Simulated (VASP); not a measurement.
Set up this calculation in VASP 6.6.1, as the native input.

```yaml
Task: density of states
Functional: LAK
Potentials_or_basis: VASP PAW PBE potentials, release 54 (Hg, S)
Cutoff: 500 eV
k_mesh: 6 × 6 × 6
Occupations: tetrahedron
Spin: non-collinear spin, zero start
Starting_moments: "[[0.0, 0.0, 0.0], [0.0, 0.0, 0.0]] μB"
Further_INCAR_settings: ALGO = Normal; EDIFF = 1e-07; NBANDS = 30
```

The structure of HgS lies in POSCAR:

```
HgS
4.0819
    0.000000000000      0.707098811607      0.707098811607
    0.707098811607      0.000000000000      0.707098811607
    0.707098811607      0.707098811607      0.000000000000
Hg S
1 1
Direct
    0.0000000000      0.0000000000      0.0000000000
    0.7500000000      0.7500000000      0.7500000000
```

Measurements of this composition are mostly on another form, of space group No. 152.

The cell isn't the ideal one: volume scaled by 0.96.

These files were run (other wordings do the same):

INCAR

```
SYSTEM = HgS
PREC = Accurate
ENCUT = 500
EDIFF = 1E-7
ISMEAR = -5
SIGMA = 0.05
LREAL = .False.
LASPH = .True.
NELM = 80
ALGO = Normal
ISIF = 2
LWAVE = .False.
LCHARG = .False.
LNONCOLLINEAR = .True.
MAGMOM = 0 0 0 0 0 0
LORBIT = 11
METAGGA = LAK
LMIXTAU = .True.
NBANDS = 30
NEDOS = 1001
```

KPOINTS

```
regular mesh
0
Gamma
  6 6 6
  0 0 0
```

Potentials or basis: VASP PAW PBE potentials, release 54 (Hg, S).

The run is started by

```sh
$ cat potpaw_PBE.54/Hg/POTCAR potpaw_PBE.54/S/POTCAR > POTCAR
$ mpirun -np 1 vasp_ncl > vasp.out
```

Results of the run:

```json
{"Pressure": "10.1 GPa", "Band gap on the k mesh": "0.18 eV, direct", "Net moment": "0.00 μB per cell", "Valence electrons inside the program's atomic spheres": "Hg 10.49; S 3.74"}
```

Caveat: the PAW data sets were made with another functional, which shifts forces and pressure a little; spin-orbit coupling is left out, which moves the levels of the heavy elements.

Run time: 7.3 min on 1 thread of Intel(R) Xeon(R) Platinum 8488C (Sapphire Rapids) (shared host), peak memory 0.37 GiB.
